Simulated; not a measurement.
**SrGa$_{2}$H$_{2}$: reading a single point**

```yaml
crystal:
  lattice:
    - [2.21758, 3.84097, 0.00000]
    - [-2.21759, 3.84097, 0.00000]
    - [0.00000, 0.00000, 4.74389]
  atoms:
    - { symbol: Ga, position: [0.33330, 0.33340, 0.46560] }
    - { symbol: Ga, position: [0.66670, 0.66660, 0.53440] }
    - { symbol: H, position: [0.33330, 0.33340, 0.10670] }
    - { symbol: H, position: [0.66670, 0.66660, 0.89330] }
    - { symbol: Sr, position: [0.00000, 0.00000, 0.00000] }
```

Single point with PBEsol, no spin polarisation. Cutoff 420 eV, PAW datasets, 9×9×7 Γ-centred k mesh, fermi-dirac filling (width 0.1 eV).

**Stress.** The pressure is -3.1 GPa (compression positive), so with the atoms held at these fractions the cell would first shrink.
**Charges.** Bader charges in e: Sr +1.41, Ga -0.18, H -0.52. In the mean Sr gives up most and H takes most.
**Formation energy.** -0.46 eV an atom against the elements' usual phases (free molecules for gases, crystals otherwise, with no correction for O₂ or N₂), so it is bound against them; other compounds may still compete. Relaxing would lower it.
**Forces.** Nearly at rest: the largest force is 0.014 eV/Å.
**Contacts.** Ga–H at 1.70 Å: least valence density 0.57 e/Å³ and ELF 0.51 there. Sr–H at 2.61 Å: least valence density 0.11 e/Å³ and ELF 0.08 there. Both are smooth PAW fields, read partly inside the augmentation spheres.
**Electronic structure.** It is a metal, with about 0.14 states/eV a cell as the mean within 0.25 eV of the Fermi level, mostly Ga p (76 %).

Origin: a database entry at a rescaled volume.

Cost: the run behind this (5 atoms in its input) took 49 s (wall time) on one thread (processor not recorded). The program was a development build.
